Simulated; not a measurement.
Crystal: TaSe2.

```xyz
3
Lattice="3.5098 0.0000 0.0000 -1.7549 3.0396 0.0000 0.0000 0.0000 6.5996" Properties=species:S:1:pos:R:3 pbc="T T T"
Ta    0.0000    0.0000    0.0000
Se    0.0000    2.0264    1.6275
Se    1.7549    1.0132    4.9721
```

The cell is a database's computed one.

Base run:

* Program: an electronic-structure code
* Functional: PBEsol
* Potentials or basis: all-electron LAPW, scalar-relativistic
* Cutoff: 271 eV (chosen from the basis error)
* Basis error allowed: 0.002 eV/atom
* k mesh: 9 × 9 × 4
* Occupations: fermi-dirac, width 0.05 eV
* Spin: no spin polarisation
* Hubbard terms: Ta d U = 2 eV

Its results: band gap on the k mesh none (metal or under the smearing width); pressure -1.7 GPa; largest force 0.068 eV/Å.

**Question.** After a change of settings the same cell gave: band gap on the k mesh none (metal or under the smearing width); pressure -0.8 GPa; largest force 0.111 eV/Å. Which change was it?
A. hubbard terms from Ta d U = 2 eV to none
B. hubbard terms from Ta d U = 2 eV to Ta d U = 8 eV
C. hubbard terms from Ta d U = 2 eV to Ta d U = 4 eV

**Answer.** C.

Caveats: U is the effective U less J, on atomic orbitals that reach past the spheres; this functional lacks dispersion, which binds the layers, so the pressure and a relaxed spacing across them are unreliable; U without spin polarisation on a metal has little footing.

Timing: 5 timed runs behind this (inputs of 3 atoms) needed 44 to 82 s of wall time each (median 47 s), on 2 threads of Intel Xeon at 2.5 GHz (Skylake/Cascade Lake). Launch command: `dft run input.yaml --threads 2 --pin off --max-ram 8192MiB --backend cpu --events-out ev --progress --plain --runs-dir out`. The hosts were shared, so the times are rough. The program was a development build.
